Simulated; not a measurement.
Crystal: TlBiTe2.

```
Bi Tl Te
1.0
     2.26333    1.30673    7.70588
    -2.26333    1.30673    7.70588
     0.00000   -2.61347    7.70588
Bi Tl Te
1 1 2
Direct
  0.50000 0.50000 0.50000
  0.00000 0.00000 0.00000
  0.25000 0.25000 0.25000
  0.75000 0.75000 0.75000
```

```yaml
Program: an electronic-structure code
Task: single point
Functional: PBE
Potentials_or_basis: built-in PAW
Cutoff: "420 eV (not typed: the program's choice for these potentials)"
k_mesh: 7 × 7 × 7
Occupations: fermi-dirac, width 0.05 eV
Spin: no spin polarisation
```

On this cell: pressure 0.7 GPa; largest force 0.825 eV/Å; band gap on the k mesh 0.32 eV, direct.

The same run follows on a disturbed copy (atoms moved at random, drawn with an rms of 0.05 Å):

```
Bi Tl Te
1.0
     2.26333    1.30673    7.70588
    -2.26333    1.30673    7.70588
     0.00000   -2.61347    7.70588
Bi Tl Te
1 1 2
Direct
  0.50818 0.50178 0.49695
  0.00769 0.99218 0.99517
  0.25146 0.25236 0.24639
  0.75109 0.74757 0.75016
```

**Question.** What does the disturbed cell give?

**Answer.** The energy moves by +5.8 meV/atom; pressure 0.7 GPa; largest force 0.897 eV/Å; band gap on the k mesh 0.33 eV, direct.

Forces in eV/Å, atoms in the order of the input:
```
Bi   0.008 -0.003 -0.325
Tl  -0.060 -0.002  0.217
Te   0.050 -0.025 -0.788
Te   0.002  0.030  0.896
```

Stress tensor (GPa, compression positive):
```
 1.07 -0.01  0.02
-0.01  1.07 -0.03
 0.02 -0.03  0.06
```

Caveats: odd divisions of the mesh miss points on the zone boundary, where band edges often lie, so the gap on the mesh can be too wide; spin-orbit coupling is left out, which as a rule narrows the gap of such compounds by several tenths of an eV; the cell's inner coordinates are idealised or old, which leaves forces on the atoms.

A k mesh can miss the band edges.

Run times: of two timed runs behind this (PBE single point; inputs of 4 atoms), the shorter needed 11 s of wall time and the longer 48 s, on 2 threads of Arm Neoverse V1. Launch command: `dft run input.yaml --threads 2 --pin off --max-ram 5120MiB --backend cpu --events-out ev --progress --plain --runs-dir out`. The hosts were shared, so the times are rough. The program was a development build.
